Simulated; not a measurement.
**GaBi: a fit and a missing row**

GaBi, F-43m, a = 6.454 Å. The structure is a Materials Project entry; whether it is the stable form wasn't checked. The program: PBE, PAW, 420 eV, Γ-centred 12×12×12 mesh on 2 atoms, Gaussian smearing 0.10 eV; no spin polarisation. Symmetry fixes shape and atoms, so the cell is only scaled; pressure is positive in compression.

| V (Å³/atom) | P (GPa) |
| --- | --- |
| 29.568 | 6.11 |
| 30.576 | 4.15 |
| 31.584 | 2.51 |
| 32.592 | 1.12 |
| 33.600 | -0.04 |
| 34.608 | ? |
| 35.616 | -1.85 |
| 36.960 | -2.76 |

**Question.** Take V0 = 33.600 Å³/atom, count pressures from its P0 = -0.04 GPa, fit the third-order Birch–Murnaghan form to the other rows, and predict the missing pressure.

**Answer.** With the Eulerian strain f = ½[(V0/V)^(2/3) − 1] and y = (P − P0)/[3f(1 + 2f)^(5/2)], the form is the line y = B0 + 1.5 B0 (B0′ − 4) f. Rows (f, y): 0.04448, 37.2; 0.03245, 36.8; 0.02106, 36.4; 0.01026, 35.8; -0.01905, 34.9; -0.03078, 34.5. Means f = 0.009737, y = 35.933; Σ(Δf)² = 0.004322, ΣΔfΔy = 0.1567; the slope is their ratio. y = 35.58 + 36.26 f GPa, so B0 = 35.6 GPa and B0′ = 4 + 2 × (36.26)/(3 × 35.58) = 4.68. At V = 34.608, f = -0.00976, y = 35.23 and P = -1.02 GPa. The run gave -1.03 GPa, so the fit is 0.01 GPa too high, a small miss on the scale of the series.

Spin–orbit coupling is left out, which can shift energies with elements as heavy as these.

Wall-clock times with 2 atoms in the input, where recorded: PBE single point (7 runs), 7.5 to 15 s each; PBE cell relaxation, 46 s. They ran on one thread of Arm Neoverse V1. Launch command: `dft run input.yaml --threads 1 --pin off --max-ram 2560MiB --backend cpu --events-out ev --progress --plain --runs-dir out`. The times give a sense of scale, and aren't a controlled comparison. The hosts were shared, and the program was a development build.
